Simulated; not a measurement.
Point defect: Zn on a Ga site in GaN

All numbers below come from DFT r2SCAN, scalar-relativistic, plane waves, PAW. Run with 500 eV cutoff, 2×2×2 k-mesh, shifted by half a step, Gaussian smearing of 0.01 eV, collinear spin in charge 0 alone.

Host crystal, relaxed:

```yaml
crystal:
  lattice:
    - [3.18310, 0.00000, 0.00000]
    - [-1.59155, 2.75664, 0.00000]
    - [0.00000, 0.00000, 5.18358]
  atoms:
    - { symbol: Ga, position: [0.66667, 0.33333, 0.49911] }
    - { symbol: Ga, position: [0.33333, 0.66667, 0.99911] }
    - { symbol: N, position: [0.66667, 0.33333, 0.87589] }
    - { symbol: N, position: [0.33333, 0.66667, 0.37589] }
```

Supercell of 36 atoms, rows in host cell vectors: 1 2 1; -2 -1 1; 1 -1 1. Atoms relax at the host's cell from a start displaced at random by 0.06 Å near the defect, so other minima may exist. The cell is small, so energies carry finite-size errors of tenths of an eV. The host's Kohn–Sham gap is 2.35 eV.

With moments and this functional the run may sit in a state above the lowest one.

Defect: Zn on a Ga site, charge 0.

Command:

```bash
dft run input.yaml --threads 8 --pin off --max-ram 20480MiB --backend cpu --events-out ev --progress --plain --runs-dir out
```

The input:

```yaml
crystal:
  lattice:
    - [0.0, 5.5132855615, 5.1835829206]
    - [-4.7746453545, -2.7566427807, 5.1835829206]
    - [4.7746453545, -2.7566427807, 5.1835829206]
  atoms:
    - { symbol: Zn, position: [0.2738431687, 0.6135148449, 0.6272870442], spin: 0.2 }
    - { symbol: Ga, position: [0.6108135363, 0.6108135363, 0.277480203] }
    - { symbol: Ga, position: [0.277480203, 0.277480203, 0.9441468697] }
    - { symbol: Ga, position: [0.277480203, 0.9441468697, 0.277480203] }
    - { symbol: Ga, position: [0.6108135363, 0.277480203, 0.6108135363] }
    - { symbol: Ga, position: [0.9441468697, 0.6108135363, 0.9441468697] }
    - { symbol: Ga, position: [0.9441468697, 0.277480203, 0.277480203] }
    - { symbol: Ga, position: [0.6108135363, 0.9441468697, 0.9441468697] }
    - { symbol: Ga, position: [0.9441468697, 0.9441468697, 0.6108135363] }
    - { symbol: Ga, position: [0.5552579808, 0.8885913141, 0.5552579808] }
    - { symbol: Ga, position: [0.8885913141, 0.8885913141, 0.2219246474] }
    - { symbol: Ga, position: [0.5552579808, 0.5552579808, 0.8885913141] }
    - { symbol: Ga, position: [0.5552579808, 0.2219246474, 0.2219246474] }
    - { symbol: Ga, position: [0.8885913141, 0.5552579808, 0.5552579808] }
    - { symbol: Ga, position: [0.2219246474, 0.8885913141, 0.8885913141] }
    - { symbol: Ga, position: [0.2219246474, 0.5552579808, 0.2219246474] }
    - { symbol: Ga, position: [0.8885913141, 0.2219246474, 0.8885913141] }
    - { symbol: Ga, position: [0.2219246474, 0.2219246474, 0.5552579808] }
    - { symbol: "N", position: [0.400560924, 0.7223560618, 0.7584444308], spin: 0.2 }
    - { symbol: "N", position: [0.7364086859, 0.7364086859, 0.4030753526] }
    - { symbol: "N", position: [0.4030753526, 0.4030753526, 0.0697420192] }
    - { symbol: "N", position: [0.4030753526, 0.0697420192, 0.4030753526] }
    - { symbol: "N", position: [0.7364086859, 0.4030753526, 0.7364086859] }
    - { symbol: "N", position: [0.0697420192, 0.7364086859, 0.0697420192] }
    - { symbol: "N", position: [0.0697420192, 0.4030753526, 0.4030753526] }
    - { symbol: "N", position: [0.7364086859, 0.0697420192, 0.0697420192] }
    - { symbol: "N", position: [0.0697420192, 0.0697420192, 0.7364086859] }
    - { symbol: "N", position: [0.3435113275, 0.6812886249, 0.3538990105], spin: 0.2 }
    - { symbol: "N", position: [0.6808531303, 0.6808531303, 0.0141864637] }
    - { symbol: "N", position: [0.3435339145, 0.3448101141, 0.6782078762], spin: 0.2 }
    - { symbol: "N", position: [0.347519797, 0.0141864637, 0.0141864637] }
    - { symbol: "N", position: [0.6808531303, 0.347519797, 0.347519797] }
    - { symbol: "N", position: [0.0137291978, 0.6828856032, 0.6615135157], spin: 0.2 }
    - { symbol: "N", position: [0.0141864637, 0.347519797, 0.0141864637] }
    - { symbol: "N", position: [0.6808531303, 0.0141864637, 0.6808531303] }
    - { symbol: "N", position: [0.0141864637, 0.0141864637, 0.347519797] }
  host:
    lattice:
      - [3.183096903, 0.0, 0.0]
      - [-1.5915484515, 2.7566427807, 0.0]
      - [0.0, 0.0, 5.1835829206]
    atoms:
      - { symbol: Ga, position: [0.6666666667, 0.3333333333, 0.4991072756] }
      - { symbol: Ga, position: [0.3333333333, 0.6666666667, 0.9991072756] }
      - { symbol: "N", position: [0.6666666667, 0.3333333333, 0.8758927244] }
      - { symbol: "N", position: [0.3333333333, 0.6666666667, 0.3758927244] }
basis:
  ecutwfc: 500
  xc_grid: 3
kpoints:
  mp_grid: { grid: [2, 2, 2], shift: [0.5, 0.5, 0.5] }
hamiltonian:
  xc: r2scan
scf:
  occupations: { method: gaussian, width: 0.01 }
output:
  forces: true
  stress: false
  eigenvalues: true
  populations: true
  charged_corrections:
    defect_position: [0.2774802, 0.61081354, 0.61081354]
    epsilon: [[9.5599, 0.0, 0.0], [0.0, 9.5599, 0.0], [0.0, 0.0, 10.5695]]
  write_density: true
  write_potential: true
  elf: true
  volumetric_format: npy
magnetization:
  spin_polarized: true
relax:
  adjacent_minimum: "off"
  f_tol: 0.025
  max_steps: 45
```

From the output:

```
Warning: RAYON_NUM_THREADS=8 ignored (pool sized by the plan → 8); use --threads N
Crystal: 36 atoms, lattice volume = 409.358 Å³
Basis set: ecut = 500 eV, 10387 PW (Γ), exchange–correlation on 180×180×180 points (27 copies of the dense FFT grid, shifted against one another)
Bands: 198, of which v1, the nominal top of the filled ones, is band 162 counted from 1 (161 counted from 0)
Symmetry: 1 space group operations
Space group: P1 (ITA 1), of the structure as read, at distance tolerance 7.4e-5 Å
k-points: 4 of 8 (time reversal used)
relax step   1: F+E_penalty+E_count = -74707.13081514 eV  Δ(F+E_penalty+E_count) = +0.000e0 eV  max|allowed force component| = 2.877e0 eV/Å  Δτ_max = 0.0000 Å
relax step   2: F+E_penalty+E_count = -74707.61077536 eV  Δ(F+E_penalty+E_count) = -4.800e-1 eV  max|allowed force component| = 1.459e0 eV/Å  Δτ_max = 0.1091 Å
relax step   3: F+E_penalty+E_count = -74707.77924082 eV  Δ(F+E_penalty+E_count) = -1.685e-1 eV  max|allowed force component| = 1.174e-1 eV/Å  Δτ_max = 0.0666 Å
relax step   4: F+E_penalty+E_count = -74707.77945183 eV  Δ(F+E_penalty+E_count) = -2.110e-4 eV  max|allowed force component| = 9.623e-2 eV/Å  Δτ_max = 0.0130 Å
relax step   5: F+E_penalty+E_count = -74707.78107322 eV  Δ(F+E_penalty+E_count) = -1.621e-3 eV  max|allowed force component| = 7.293e-3 eV/Å  Δτ_max = 0.0054 Å
relax step   6: F+E_penalty+E_count = -74707.78109040 eV  Δ(F+E_penalty+E_count) = -1.718e-5 eV  max|allowed force component| = 3.842e-3 eV/Å  Δτ_max = 0.0004 Å
relax step   7: F+E_penalty+E_count = -74707.78109366 eV  Δ(F+E_penalty+E_count) = -3.260e-6 eV  max|allowed force component| = 7.257e-4 eV/Å  Δτ_max = 0.0004 Å
SCF converged after 2 iterations
Free energy (F): -74707.781094 eV
E sigma→0 (E₀):  -74707.780778 eV
Fermi energy:    9.395661 eV
```

The relaxation gained 0.65 eV in 7 steps. It took 6.9 min on 8 threads of Intel(R) Xeon(R) Processor @ 2.50GHz (Skylake/Cascade Lake) (shared host), peak memory 4.3 GiB.